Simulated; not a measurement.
The system is TlCl.

```
Tl Cl
1.0
     3.83400    0.00000    0.00000
     0.00000    3.83400    0.00000
     0.00000    0.00000    3.83400
Tl Cl
1 1
Direct
  0.00000 0.00000 0.00000
  0.50000 0.50000 0.50000
```

Program: an electronic-structure code. Alike in all runs: task band structure; cell as given; cutoff (eV) 145; basis error allowed 0.001 eV/atom.

Problem. Order these runs on this cell by their pressure, lowest first.
A. level PBEsol; potentials or basis all-electron LAPW, relativistic spinors; spin SOC, no magnetisation; k mesh 5 × 5 × 5; smearing fermi-dirac 0.05 eV
B. level LDA; potentials or basis all-electron LAPW, relativistic spinors; spin SOC, no magnetisation; k mesh 5 × 5 × 5; smearing gaussian 0.05 eV
C. level BLYP; potentials or basis all-electron LAPW, scalar-relativistic; spin off; k mesh 7 × 7 × 7; smearing fermi-dirac 0.05 eV

Solution. B (-3.4 GPa), A (-1.6 GPa), C (3.6 GPa).

Timing: 3 timed runs behind this (inputs of 2 atoms) took 8.8 to 38 s of wall time each, on one thread of Intel Xeon Platinum 8259CL (Skylake/Cascade Lake). The hosts were shared with other jobs. The program was a development build.
